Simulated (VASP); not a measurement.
**NbC (Niobocarbide): single point with PBEsol**

Crystal: NbC (Niobocarbide).

```
Nb C
1.0
     0.00000    2.23455    2.23455
     2.23455    0.00000    2.23455
     2.23455    2.23455    0.00000
Nb C
1 1
Direct
  0.00000 0.00000 0.00000
  0.50000 0.50000 0.50000
```

```yaml
Program: VASP 6.6.1
Task: single point
Functional: PBEsol
Potentials_or_basis: VASP PAW PBE potentials, release 64 (Nb_sv_GW, C_GW)
Cutoff: 550 eV
k_mesh: 10 × 10 × 10
Occupations: gaussian, width 0.05 eV
Spin: no spin polarisation
```

```
Pressure               : -4.9 GPa
Band gap on the k mesh : none (metal or under the smearing width)
```

Levels at points of the mesh, in eV from the Fermi level:
| k point | band 5 | band 6 | band 7 | band 8 | band 9 | band 10 | band 11 | band 12 | band 13 | band 14 |
| --- | --- | --- | --- | --- | --- | --- | --- | --- | --- | --- |
| (0.00, 0.00, 0.00) | -13.27 | -1.20 | -1.20 | -1.20 | -0.07 | -0.07 | -0.07 | 0.48 | 0.48 | 7.78 |
| (0.50, 0.00, 0.00) | -9.56 | -7.45 | -5.00 | -5.00 | 2.28 | 2.28 | 3.72 | 5.86 | 9.11 | 9.11 |
| (0.50, 0.50, 0.00) | -11.92 | -4.09 | -3.72 | -1.16 | -1.16 | 2.13 | 3.39 | 3.39 | 6.67 | 10.14 |

Wall time 17 s on 1 thread of Intel(R) Xeon(R) Platinum 8259CL CPU @ 2.50GHz (Skylake/Cascade Lake), with other jobs on the host, peak memory 0.16 GiB.

Caveat: the PAW data sets were made with another functional, which shifts forces and pressure a little.
